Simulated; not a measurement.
A run on Hf₂Si that went wrong

Someone meant to compute Hf₂Si with PBEsol, plane waves and PAW and wrote this input.

```yaml
crystal:
  lattice:
    - [-3.275352224, 3.275352224, 2.582823393]
    - [3.275352224, -3.275352224, 2.582823393]
    - [3.275352224, 3.275352224, -2.582823393]
  atoms:
    - { symbol: Hf, position: [0.84351362, 0.65648638, 0.5] }
    - { symbol: Hf, position: [0.34351362, 0.84351362, 0.18702724] }
    - { symbol: Hf, position: [0.15648638, 0.34351362, 0.5] }
    - { symbol: Hf, position: [0.65648638, 0.15648638, 0.81297276] }
    - { symbol: Si, position: [0.75, 0.75, 0.0] }
    - { symbol: Si, position: [0.25, 0.25, 0.0] }
basis:
  ecutwfc: 420
kpoints:
  mp_grid: { grid: [10, 10, 10] }
hamiltonian:
  xc: pbesol
scf:
  occupations: { method: gaussian, width: 0.1 }
  n_extra_bands: 0
output:
  forces: true
  stress: true
  eigenvalues: true
```

Command:

```bash
dft run input.yaml --threads 1 --pin off --max-ram 2560MiB --backend cpu --events-out ev --progress --plain --runs-dir out
```

From the log:

```text
Error: inconsistent input (scf.n_extra_bands, scf.occupations.method): n_bands = 56 leaves no empty band above the 56 bands per channel that the deck's 112 electrons occupy, and the occupations search for the Fermi level (a smearing at a finite width, or tetrahedra): a level found among occupied bands alone can fill a metal as an insulator …
```

**Question.** Why did this happen?

**Answer.** The fault is no empty bands beside a smearing. A smearing spreads electrons over states above the Fermi level, and these must be among the bands solved. The cure is more bands.

Mended input, as a difference:

```diff
 scf:
-  n_extra_bands: 0
```

Result of the mended run: a pressure of -2.40 GPa, a largest force of 0.044 eV/Å, no gap.

Time of the mended run: 80 s on 1 thread of Intel(R) Xeon(R) Processor @ 2.50GHz (Skylake/Cascade Lake), with other jobs on the host, peak memory 0.77 GiB.